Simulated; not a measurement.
A crystal relaxed with r2SCAN has space group P-43m (No. 215) and a = 5.933 Å.

| atom | site | x | y | z |
| --- | --- | --- | --- | --- |
| Xx | 3d | 0.0000 | 0.0000 | 0.5000 |
| V | 1a | 0.0000 | 0.0000 | 0.0000 |
| S | 4e | 0.2089 | 0.2089 | 0.2089 |

With r2SCAN the valence top lies at M and the conduction bottom at Γ, 2.18 eV higher; the smallest vertical gap, at M, is 2.43 eV. The HSE06 gap is indirect, 3.00 eV (M to Γ), below the direct gap of 3.28 eV at M. The PBE gap is indirect, 1.93 eV (M to Γ), below the direct gap of 2.18 eV at M. Meshes: r2SCAN 4×4×4, HSE06 4×4×4, PBE 4×4×4. r2SCAN's ε∞ is 3.1 in all directions.

**Question.** Which element is Xx?
A. Au
B. Li
C. Cu
D. K

**Answer.** B. Xx is Li: an 8-atom cell of Li3VS4 (P-43m) from a materials database. Li is surrounded by 4 S at 2.46 Å; V is surrounded by 4 S at 2.15 Å; S is surrounded by 1 V at 2.15 Å and 3 Li at 2.46 Å.

Calculated for a static, non-magnetic cell.

The meshes of the hybrids are coarse, so their gaps aren't converged to the digits shown.

Cost: 7 timed runs behind this (inputs of 8 atoms) took 2.7 to 61 s of wall time each (median 7.5 s), on 4 threads of Intel Xeon 6975P-C (Granite Rapids). Among them: r2SCAN single point, 2.7 s; HSE06 single point, 59 s. This isn't a like-for-like benchmark. The hosts were shared with other jobs. The program was a development build.
